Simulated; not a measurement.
**KNi2S2**

**The experiment.** The Crystallography Open Database holds a cell as deposited of tetragonal KNi2S2 (space group I4/mmm), temperature not stated (1989): a, c = 3.791, 12.829 Å, 18.44 Å³/atom.

Level of theory: DFT, r²SCAN, scalar-relativistic, collinear spin; plane waves to 500 eV with PAW datasets, Γ-centred 10×10×10 mesh, 0.05 eV Gaussian smearing; PAW files: the program's generated set soft_2.

```cif
data_structure
_symmetry_space_group_name_H-M 'P 1'
_symmetry_Int_Tables_number 1
_cell_length_a 7.0764
_cell_length_b 7.0764
_cell_length_c 7.0764
_cell_angle_alpha 149.642
_cell_angle_beta 149.642
_cell_angle_gamma 43.467
_cell_volume 90.27
loop_
_atom_site_label
_atom_site_type_symbol
_atom_site_fract_x
_atom_site_fract_y
_atom_site_fract_z
_atom_site_occupancy
K1 K 0.00000 0.00000 0.00000 1
Ni1 Ni 0.75000 0.25000 0.50000 1
Ni2 Ni 0.25000 0.75000 0.50000 1
S1 S 0.35122 0.35122 0.00000 1
S2 S 0.64878 0.64878 0.00000 1
```

The chain of runs began from a cell as deposited in COD, expanded in volume.

Magnetic state: ferromagnetic, site spin moments Ni 1.09; S 0.23 μB.

The cell above was scaled in volume, and shape and atoms were relaxed at each volume within its symmetry. Energies are counted from the cell above.

Cell and atoms are those of this level's equilibrium.

```
V (Å³/atom)  ΔE (meV/atom)  P from the stress (GPa)
     17.331           4.66                     2.18
     17.692           1.11                     1.03
     18.053           0.00                     0.02
     18.414           1.08                    -0.91
     18.775           4.09                    -1.72
     19.317          11.68                    -2.75
```

Do the energies and the pressures agree? Compare −ΔE/ΔV between neighbouring points (1 meV/Å³ = 0.1602 GPa) with the mean of their pressures.

```csv
interval (Å³/atom),−ΔE/ΔV (GPa),mean P (GPa)
17.33 to 17.69,1.6,1.6
17.69 to 18.05,0.5,0.5
18.05 to 18.41,-0.5,-0.4
18.41 to 18.78,-1.3,-1.3
18.78 to 19.32,-2.2,-2.2
```
They differ by 0.03 GPa at most.

What do the two routes give for V0, B0 and B0′?

A third-order Birch–Murnaghan fit of the energies: V0 = 18.05 Å³/atom, B0 = 48 GPa, B0′ = 5.3. A polynomial of P in ln V, with B = −dP/d ln V at P = 0: V0 = 18.06 Å³/atom, B0 = 48 GPa, B0′ = 4.6. B0′ isn't converged to its last digit.

The largest spin moment goes from 1.05 to 1.16 μB along the curve.

B0·V0 = 48.2 GPa × 18.05 Å³ = 5.43 eV/atom sets the scale: near the minimum ΔE ≈ ½ B0 V0 x², with x = V/V0 − 1, and a pressure of 0.5 GPa squeezes the volume by about 1 %. At the ends of the curve: x = −4.0 % predicts 4.3 meV/atom and the run gives 4.7; x = +7.0 % predicts 13.5 meV/atom and the run gives 11.7. The curve is steeper than the parabola on the compressed side and flatter on the expanded side: the bulk modulus rises with pressure.

The moment grows with the volume: wider spacing narrows the bands, and exchange then polarises them more fully.

**Comparison.** The computed cell (3.706, 13.147 Å, 18.05 Å³/atom) differs from the database's by −2.1 % in volume, about −0.7 % in length. The axes miss by −2.3 %, +2.5 %, so errors cancel in the volume. The static lattice lacks zero-point motion and thermal expansion, roughly 1.4 to 3.6 % in volume at 300 K (room temperature assumed) by Grüneisen's rule, γ·3k_BT/(B0·V0) with γ of 1 to 2.5; that covers some of the miss, perhaps all. The database's entry may also be off.

The run wasn't fully tested for a lower electronic state. Site moments are of spin, integrated over atomic spheres. Only parallel moments were tried, so the real magnetic order may be another. The run is a metal.

The ferromagnetic solution is at odds with what is known of KNi2S2, a metal with Pauli-like paramagnetism and no established magnetic order. The likely cause is the functional: r²SCAN tends to exaggerate exchange splitting in itinerant metals, where a high density of 3d states at the Fermi level makes polarisation cheap. The sizeable parallel moment on sulfur points to Ni 3d–S 3p hybridisation, so the spin belongs to covalent Ni–S bands rather than to isolated nickel ions, in keeping with the fractional formal valence of nickel.

The good volume hides a wrong shape. Ordinary thermal expansion could lengthen the short a axis, but would worsen the already long c axis. The overstated polarisation may distort the nickel square net and its sulfur coordination, though an error in the bonding between layers could contribute as well. The modest bulk modulus fits soft, largely ionic K–S contacts between stiffer Ni–S layers. The smooth equation of state supports the compressibility of this spin-polarised state, not ferromagnetism as the ground state.

Time and hardware: 6 of the runs behind this (inputs of 5 atoms) took 1.7 to 3 min of wall time each (median 2.3 min), on 4 threads of Arm Neoverse V2. Launch command: `dft run input.yaml --threads 4 --pin off --max-ram 7168MiB --backend cpu --events-out ev --progress --plain --runs-dir out`. The hosts were shared, so the times are rough. The program was a development build.
